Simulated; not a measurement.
Crystal: EuMg2Bi2.

```xyz
5
Lattice="4.7716 0.0000 0.0000 -2.3858 4.1323 0.0000 0.0000 0.0000 7.8365" Properties=species:S:1:pos:R:3 pbc="T T T"
Bi    0.0000    2.7549    5.8780
Bi    2.3858    1.3774    1.9585
Eu    0.0000    0.0000    0.0000
Mg    0.0000    2.7549    2.9183
Mg    2.3858    1.3774    4.9182
```

```yaml
Program: an electronic-structure code
Task: relaxation of cell and atoms
Functional: LDA
Potentials_or_basis: built-in PAW
Cutoff: "420 eV (not typed: the program's choice for these potentials)"
k_mesh: 7 × 7 × 4
Occupations: fermi-dirac, width 0.05 eV
Spin: collinear spin, ferromagnetic start
Starting_moments: "[0.0, 0.0, 7.0, 0.0, 0.0] μB"
```

At the start: volume 30.90 Å³/atom.

Question: Where does the relaxation end?

Answer: It ends after 5 steps and the volume is 29.09 Å³/atom (-5.9 %); space group P-3m1 (No. 164, to 0.05 Å); moment 7.00 μB per cell.

The path:
```tsv
step	energy change (eV)	largest force (eV/Å)	volume (Å³)
1	0.0000	0.1806	154.52
2	-0.0740	0.1049	145.17
3	-0.0780	0.0456	145.14
4	-0.0784	0.0012	145.45
5	-0.0765	0.0013	145.45
```

Final structure:
```cif
data_structure
_symmetry_space_group_name_H-M 'P 1'
_symmetry_Int_Tables_number 1
_cell_length_a 4.7166
_cell_length_b 4.7166
_cell_length_c 7.5495
_cell_angle_alpha 90.000
_cell_angle_beta 90.000
_cell_angle_gamma 120.000
_cell_volume 145.45
loop_
_atom_site_label
_atom_site_type_symbol
_atom_site_fract_x
_atom_site_fract_y
_atom_site_fract_z
_atom_site_occupancy
Bi1 Bi 0.33333 0.66667 0.75806 1
Bi2 Bi 0.66667 0.33333 0.24194 1
Eu1 Eu 0.00000 0.00000 0.00000 1
Mg1 Mg 0.33333 0.66667 0.36869 1
Mg2 Mg 0.66667 0.33333 0.63131 1
```

Caveat: the plane-wave basis is chosen anew once the cell has moved, so the energies of steps on either side of that aren't comparable; without U or exact exchange the f levels are misplaced, which can close gaps and shift moments and volumes; the PAW data sets come from PBE, with cores solved anew for the run's functional, which leaves a small shift of forces and pressure.

The LDA cell relaxation behind this (5 atoms in its input) needed 51 s of wall time on 2 threads of Arm Neoverse V2, with a peak memory of 0.61 GiB. Command: `dft run input.yaml --threads 2 --pin off --max-ram 5632MiB --backend cpu --events-out ev --progress --plain --runs-dir out`. The host was shared, and the program was a development build.
